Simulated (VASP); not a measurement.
# TiS₂: restarted molecular dynamics, 2 variants

TiS₂, P-3m1 (no. 164), 12 atoms in the cell. PBE, molecular dynamics; PAW potentials Ti, S (PBE set).

| Restart from | Temperature at the end (K) | The same without a restart (K) | Potential energy at the end (eV/atom) | The same without a restart (eV/atom) | Electronic steps in the first step after the restart | Time (s) |
|---|---|---|---|---|---|---|
| CONTCAR with velocities, WAVECAR read | 646.0 | 646.0 | -6.49265 | -6.49265 | 5 | 798 |
| CONTCAR with velocities, no WAVECAR | 646.0 | 646.0 | -6.49265 | -6.49265 | 19 | 623 |

Limits: 120 fs of 12 atoms are too short for converged averages.

## Input of the first row

INCAR.step1:
```
SYSTEM = TiS2
ALGO = Normal
EDIFF = 1E-6
ENCUT = 260
GGA = PE
IBRION = 0
ISIF = 2
ISMEAR = 0
ISYM = 0
KPAR = 2
LASPH = .True.
LCHARG = .False.
LREAL = Auto
LWAVE = .True.
MDALGO = 4
NELM = 60
NELMIN = 4
NHC_NCHAINS = 3
NHC_PERIOD = 30
NSW = 30
POTIM = 2.0
PREC = Normal
RANDOM_SEED = 496570 0 0
SIGMA = 0.05
TEBEG = 1000
```

INCAR.step2, as INCAR.step1 but for:
```
- LWAVE = .True.
+ LWAVE = .False.
```

KPOINTS:
```
k-points
0
Monkhorst-Pack
  2 2 2
```

POSCAR.step1:
```
TiS2
1.0
    6.8240000000      0.0000000000      0.0000000000
   -3.4120000000      5.9097573554      0.0000000000
    0.0000000000      0.0000000000      5.6950000000
Ti S
4 8
Direct
    0.0000000000      0.0000000000      0.0000000000
    0.0000000000      0.5000000000      0.0000000000
    0.5000000000      0.0000000000      0.0000000000
    0.5000000000      0.5000000000      0.0000000000
    0.3333333334      0.1666666666      0.7500000000
    0.3333333334      0.6666666667      0.7500000000
    0.8333333333      0.1666666666      0.7500000000
    0.8333333333      0.6666666667      0.7500000000
    0.1666666666      0.3333333334      0.2500000000
    0.1666666666      0.8333333333      0.2500000000
    0.6666666667      0.3333333334      0.2500000000
    0.6666666666      0.8333333333      0.2500000000
```

Commands (each step's output is kept before the next begins):
```
cat potpaw_PBE.64/Ti/POTCAR potpaw_PBE.64/S/POTCAR > POTCAR
cp INCAR.step1 INCAR
cp POSCAR.step1 POSCAR
mpirun -np 2 vasp_std > vasp.out
cp CONTCAR POSCAR
cp INCAR.step2 INCAR
mpirun -np 2 vasp_std > vasp.out
```

Changes of the last row against the first:
```
(step 1)
- LWAVE = True
+ LWAVE = False
```

VASP 6.6.1 took 798 s on 2 cores (Intel Xeon Platinum 8259CL @ 2.50GHz (Skylake/Cascade Lake)), a shared host.
